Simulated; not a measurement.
Relaxed sheet of ZrCl2:

```
CELL_PARAMETERS angstrom
3.37642 0.00000 0.00000
-1.68821 2.92406 0.00000
0.00000 0.00000 32.84692
ATOMIC_POSITIONS crystal
Cl 0.33333 0.66667 0.44766
Zr 0.66667 0.33333 0.50000
Cl 0.33333 0.66667 0.55234
```

Level of theory: DFT PBE+D3(BJ), scalar-relativistic, plane waves, PAW. Plane waves to 420 eV, a k mesh through Γ of 9×9×1 on the computed 3-atom cell and Gaussian smearing (0.02 eV); no spin polarisation. The sheet is isolated along c (Coulomb cut-off).

Atoms relax at each strain; stress is positive in compression. Unstrained: gap 0.96 eV, thickness 3.438 Å.

Q: Which strain in the plane gives ΔE (meV/cell) = 60.1, σxx (N/m) = -0.58, σyy (N/m) = -3.66?

A: Strain along y (x held) of +5 %. Stress that grows in proportion gives ΔE = ½σεA, with A = 9.87 Å² unstrained, so ε is about +5.3 %; negative stress means stretching. The gap is then 0.96 eV.

An odd mesh misses points on the zone edge, so a gap read on it can be too wide.

Cost: 5 of the runs behind this (inputs of 3 atoms) took 31 to 64 s of wall time each (median 54 s), on one thread of Arm Neoverse V1 (where recorded). Some hosts were shared, and the program was a development build.
